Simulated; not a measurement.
## Bi2Te2Se: equation of state with RPBE+D3(BJ)

Crystal: Bi2Te2Se.

```xyz
5
Lattice="2.1610 1.2476 10.5856 -2.1610 1.2476 10.5856 0.0000 -2.4953 10.5856" Properties=species:S:1:pos:R:3 pbc="T T T"
Bi    0.0000    0.0000   12.4398
Bi    0.0000    0.0000   19.3169
Te    0.0000    0.0000   24.7831
Te    0.0000    0.0000    6.9736
Se    0.0000    0.0000    0.0000
```

The cell is a database's computed one.

```
Program             : unnamed code
Task                : equation of state
Functional          : RPBE
Dispersion          : D3(BJ)
Potentials or basis : built-in PAW
Cutoff              : 420 eV
Density cutoff      : 1680 eV
k mesh              : 7 × 7 × 7
Occupations         : fermi-dirac, width 0.05 eV
Spin                : no spin polarisation
```

```
Equilibrium volume : outside the volumes run
```

Energy against volume, from the lowest point:
```tsv
volume (Å³/atom)	energy (meV/atom)
32.193	0.00
32.878	36.50
33.563	76.22
34.248	118.73
34.933	163.65
35.618	210.62
36.303	259.34
```

All runs of the series together: 92 s on 2 threads of Arm Neoverse V1 (shared host).

Caveat: the potentials were made for another functional, which shifts forces and pressure.
